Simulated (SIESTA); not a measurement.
BeSe: single point with PBE

Crystal: BeSe.

```
Se Be
1.0
     0.00000    2.53500    2.53500
     2.53500    0.00000    2.53500
     2.53500    2.53500    0.00000
Se Be
1 1
Direct
  0.74713 0.76402 0.73614
  0.00080 0.99373 0.99861
```

The cell isn't the ideal one: atoms moved at random, drawn with an rms of 0.05 Å.

```
Program             : SIESTA 5.4.2
Task                : single point
Functional          : PBE
Potentials or basis : PseudoDojo 0.4 standard (PBE files)
Basis               : DZP (energy shift 0.002 Ry)
Grid cutoff         : 800 Ry
Energy shift        : 0.002 Ry
k mesh              : 9 × 9 × 9
Occupations         : fermi-dirac, width 0.05 eV
Spin                : no spin polarisation
```

| Property | Result |
| --- | --- |
| Pressure | 6.5 GPa |
| Largest force | 0.740 eV/Å |
| Band gap on the k mesh | 2.75 eV, indirect (least direct gap 4.98 eV) |

Forces in eV/Å, atoms in the order of the input:
```
Se  -0.017  0.507 -0.538
Be   0.019 -0.507  0.539
```

Stress tensor (GPa, compression positive):
```
 6.56  2.35 -2.14
 2.35  6.42 -0.17
-2.14 -0.17  6.41
```

Levels at points of the mesh, in eV from the valence-band top:
```
           k point  band 6  band 7  band 8  band 9  band 10  band 11  band 12  band 13  band 14  band 15
(0.00, 0.00, 0.00)  -46.96  -14.29   -0.43   -0.31     0.00     4.98     5.14     5.19     5.29    16.16
```

Run time: 29 s on 1 thread of Arm Neoverse V2 (shared host), peak memory 0.25 GiB.

Caveat: semicore shells carry a single zeta, which can move pressures by several GPa and volumes by a few percent; an odd mesh through Γ misses points on the zone boundary, where band edges often lie; the basis of atomic orbitals isn't converged, which shifts pressures, moduli and gaps.
